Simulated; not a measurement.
## One relaxed cell of K₂NaBP₂ at several levels

A database entry relaxed whole under r2SCAN at zero pressure (C2/m, No. 12):

```
K Na B P
1.0
     6.27381   -2.49109    0.01574
     6.27381    2.49109    0.01574
    -6.18411    0.00000   10.39055
K Na B P
4 2 2 4
Direct
  0.01598 0.01598 0.17740
  0.98402 0.98402 0.82260
  0.17643 0.17643 0.59156
  0.82357 0.82357 0.40844
  0.29722 0.29722 0.13274
  0.70278 0.70278 0.86726
  0.50000 0.50000 0.00000
  0.50000 0.50000 0.50000
  0.46872 0.46872 0.62744
  0.53128 0.53128 0.37256
  0.33608 0.33608 0.91201
  0.66392 0.66392 0.08799
```

Its volume is 27.11 Å³ an atom, -0.2 % against the entry's 27.16, a cell as deposited in COD (1990).

Single points on this cell with plane-wave PAW DFT (r2SCAN 500 eV, hybrids 420 eV; fermi-dirac occupations of width 0.020 eV; no moments): r2SCAN on a 6×6×2 Γ-centred mesh; HSE06 on a 4×4×2 Γ-centred mesh; PBE0 on a 4×4×2 Γ-centred mesh.

Problem. What does each level give for gap and charges?

Solution. The runs give:

```tsv
level	gap (eV), or kind	pressure (GPa)	Bader charge of K (e)	Bader charge of Na (e)	Bader charge of B (e)	Bader charge of P (e)
r2SCAN	2.13	0.0	+0.80	+0.82	-1.09	-0.66
HSE06	2.50	0.1	+0.79	+0.81	-1.01	-0.69
PBE0	3.17	0.1	+0.80	+0.81	-1.00	-0.70
```

Under r2SCAN the gap is 2.13 eV, over mesh and band path. HSE06 moves it by +0.38 eV and PBE0 by +1.05 eV; PBE0 keeps its exact exchange at long range, which widens the gap over HSE06's by 0.67 eV on their common mesh.

Caveats: the relaxation kept the start's symmetry; HSE06 is read on its mesh and at the zone's corners, PBE0 on its mesh alone; hybrid pressures are good to a few tenths of a GPa; pressure is positive in compression.

Run times: 4 timed runs behind this (inputs of 12 atoms) needed 42 s to 4 min of wall time each, on 4 threads of Intel Xeon 6975P-C (Granite Rapids). Launch command: `dft run input.yaml --threads 4 --pin off --max-ram 10240MiB --backend cpu --events-out ev --progress --plain --runs-dir out`. The hosts were shared, so the times are rough. The program was a development build.
